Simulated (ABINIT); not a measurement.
Runs of ABINIT 10.8.3 (patched build) on SiO2. Symmetry: P6_422, No. 181, hexagonal system. Conventional cell: a = 5.061 Å, b = 5.061 Å, c = 5.541 Å, α = 90.00°, β = 90.00°, γ = 120.00°. Si (site symmetry 222) is surrounded by 4 O at 1.61 Å. O (site symmetry 2) is surrounded by 2 Si at 1.61 Å. The cell comes from a database or a generator and needn't be the stable form of this composition.

| task | level | potentials or basis | cell | k mesh | cell freedom (optcell) | cutoff smearing ecutsm (Ha) | optimiser (ionmov) | force stop (Ha/bohr) | gap on the mesh (eV) | pressure (GPa) | largest force (eV/Å) |
| --- | --- | --- | --- | --- | --- | --- | --- | --- | --- | --- | --- |
| single point | PBE | JTH PAW PBE v2.0 | atoms moved at random, drawn with an rms of 0.05 Å | 6 × 6 × 5 | - | - | - | - | 5.62 | 4.0 | 5.34 |
| band structure | PBE | JTH PAW PBE v2.0 | as given | 6 × 6 × 5 | - | - | - | - | (a) | 3.1 | 0.14 |
| band structure | LDA | JTH PAW LDA v2.0 | as given | 6 × 6 × 5 | - | - | - | - | 5.43 | -2.9 | 0.09 |
| relaxation of cell and atoms | PBEsol | JTH PAW PBE v2.0 | relaxed | 5 × 5 × 4 | 2 | 0.5 | 2 | 5e-05 | (b) | 0.0 | - |

Alike in all rows: no spin polarisation; cutoff (eV) 626; smearing fermi-dirac 0.05 eV.

**Question.** Fill in the values left out.

**Answer.** (a) 5.70; (b) 5.59.

Caveats: the atomic spheres overlap; an odd mesh through Γ misses points on the zone boundary, where band edges often lie (some runs); the PAW data sets were made with another functional, which shifts forces and pressure a little (some runs).

Wall times with 9 atoms in the input: PBEsol cell relaxation, 4.3 min on 4 MPI ranks; LDA band structure, 14 min on one thread; PBE band structure, 15 min on one thread; PBE single point, 15 min on one thread. They ran on Intel Xeon Platinum 8259CL (Skylake/Cascade Lake). Launch command of the longest: `abinit run.abi > log 2>&1`. The times give a sense of scale, and aren't a controlled comparison. The hosts were shared with other jobs, which can slow a run.
